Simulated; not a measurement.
BeCo:

```
CELL_PARAMETERS angstrom
2.60600 0.00000 0.00000
0.00000 2.60600 0.00000
0.00000 0.00000 2.60600
ATOMIC_POSITIONS crystal
Co 0.50000 0.50000 0.50000
Be 0.00000 0.00000 0.00000
```

- Program: an electronic-structure code
- Task: single point
- Functional: PBE
- Potentials or basis: all-electron LAPW, scalar-relativistic
- Cutoff: 277 eV (chosen from the basis error)
- Basis error allowed: 0.001 eV/atom
- k mesh: 10 × 10 × 10
- Occupations: fermi-dirac, width 0.05 eV
- Spin: collinear spin, ferromagnetic start
- Starting moments: [2.0, 0.0] μB

On this cell: pressure -2.9 GPa; largest force zero by symmetry; net moment 0.42 μB per cell; site moments Co +0.45; Be -0.02 μB; band gap on the k mesh none (metal or under the smearing width).

The same run follows on a disturbed copy (atoms moved at random, drawn with an rms of 0.05 Å):

```
CELL_PARAMETERS angstrom
2.60600 0.00000 0.00000
0.00000 2.60600 0.00000
0.00000 0.00000 2.60600
ATOMIC_POSITIONS crystal
Co 0.49708 0.50380 0.50797
Be 0.99031 0.99964 0.98884
```

Problem. What does the disturbed cell give?

Solution. The energy (extrapolated to zero smearing) moves by +5.5 meV/atom; pressure -2.7 GPa; largest force 0.404 eV/Å; net moment 0.42 μB per cell; site moments Co +0.45; Be -0.01 μB; band gap on the k mesh none (metal or under the smearing width).

Forces on the atoms (eV/Å):
```
Co  -0.133 -0.082 -0.372
Be   0.133  0.082  0.372
```

Stress tensor (GPa, compression positive):
```
-2.60  0.03  0.14
 0.03 -2.58  0.09
 0.14  0.09 -2.81
```

Of two timed runs behind this (PBE single point; inputs of 2 atoms), the shorter took 22 s of wall time and the longer 3.5 min, on 2 threads of Intel Xeon at 2.5 GHz (Skylake/Cascade Lake). Launch command: `dft run input.yaml --threads 2 --pin off --max-ram 6144MiB --backend cpu --events-out ev --progress --plain --runs-dir out`. The hosts were shared, and the program was a development build.
